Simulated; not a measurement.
# Troubleshooting: MgO

We look at MgO: a measured crystal structure (space group Fm-3m), with 2 atoms per cell. Source: COD entry 9006759, which need not be the ambient phase.

The calculation used a development build ahead of 0.2.0, DFT, r2SCAN, PAW, plane waves, scalar-relativistic.

```yaml
crystal:
  lattice:
    - [0.0, 2.1375, 2.1375]
    - [2.1375, 0.0, 2.1375]
    - [2.1375, 2.1375, 0.0]
  atoms:
    - { symbol: Mg, position: [0.0, 0.0, 0.0] }
    - { symbol: O, position: [0.5, 0.5, 0.5] }
hamiltonian:
  xc: r2scan
  pseudopotentials: { kind: paw }
basis:
  ecutwfc: 500
kpoints:
  mp_grid: { grid: [9, 9, 9] }
scf:
  occupations: { method: fermi_dirac, width: 0.02 }
  lower_state_search: "off"
  algorithm: density_mixing
  max_iter: 60
  mixing: { algorithm: anderson, ndim: 1, beta: 0.9, preconditioner: none }
output:
  forces: true
  stress: true
```

The starting density is a sum of atomic densities corrected by a trained network, so it is already close to self-consistency.

Gaps of semilocal functionals run low against measured ones.

Command:
```sh
dft run input.yaml --threads 2 --pin off --max-ram 5120MiB --backend cpu --events-out ev --progress --plain --runs-dir out
```

Time: 6.2 s on 2 threads of Arm Neoverse V2, on a shared host, peak memory 0.26 GiB.

```
iteration  Harris–Foulkes energy + 2499 (eV)  largest residual (eV)
        1                             0.7660               6.44e-02
        2                             0.6858               7.50e-03
        3                             0.6837               1.50e-02
        4                             0.6784               3.29e-02
        5                             0.6662               7.23e-02
        6                             0.6399               1.61e-01
       12                            -4.6057               1.76e+01
       17                           -74.8477               1.79e+02
       22                           -90.8943               2.46e+02
       26                           -92.5259               2.50e+02
       28                           -92.7212               2.50e+02
       33                          -112.4313               2.50e+02
       39                          -112.4486               2.50e+02
       44                           -92.8442               2.50e+02
       49                          -112.4460               2.50e+02
       55                          -112.4517               2.50e+02
       56                           -92.8498               2.50e+02
       57                          -112.4517               2.50e+02
       58                           -92.8511               2.50e+02
       59                          -112.4475               2.50e+02
       60                           -92.8508               2.50e+02
```

The run ends with: did not converge after 60 iterations: dr2 = 2.50e2 (threshold 1.00e-7), under the density mixer `anderson` [...]

Problem. What is the cause, and what cures it?

Solution. The run falls into a cycle of 2 steps and the residual stays around 2e+02 eV: the energy estimate swings by 20 eV, as each step overshoots and the next one undoes it. The setting at fault is “linear mixing, β 0.9, no preconditioner”: with the default settings (MSR1 mixing, preconditioner none) the same cell converges in 6 iterations, with a gap of 5.19 eV on the k-mesh. Simple mixing is stable only while β stays under 2 divided by the largest eigenvalue of the (preconditioned) dielectric matrix; here it overshoots. Changes that cure it: mixing history raised to 8 (6 iterations); a switch to direct minimisation allowed after 20 iterations, with a limit of 60 (25 iterations); Kerker preconditioner added (8 iterations); β lowered to 0.225 (22 iterations).
